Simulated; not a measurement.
The system is HfTe2.

```
CELL_PARAMETERS angstrom
3.99240 0.00000 0.00000
-1.99620 3.45752 0.00000
0.00000 0.00000 7.03236
ATOMIC_POSITIONS crystal
Hf 0.00000 0.00000 0.00000
Te 0.66667 0.33333 0.75270
Te 0.33333 0.66667 0.24730
```

The cell is a database's computed one.

Program: an electronic-structure code. Alike in all runs: potentials or basis built-in PAW; cell as given. Hardware: 2 threads of Intel(R) Xeon(R) Processor @ 2.70GHz, on a shared host.

Q: Order these runs on this cell by their wall time, lowest first.
A. task single point; level PBE; spin off; k mesh 8 × 8 × 4; cutoff (eV) 420; smearing gaussian 0.013 eV
B. task band structure; level r2SCAN; spin off; k mesh 8 × 8 × 4; cutoff (eV) 500; smearing fermi-dirac 0.05 eV; points for each segment of the path 14
C. task band structure; level r2SCAN; spin SOC, no magnetisation; k mesh 6 × 6 × 3; cutoff (eV) 500; smearing fermi-dirac 0.05 eV; points for each segment of the path 14

A: A (4.1 s), B (18 s), C (150 s).
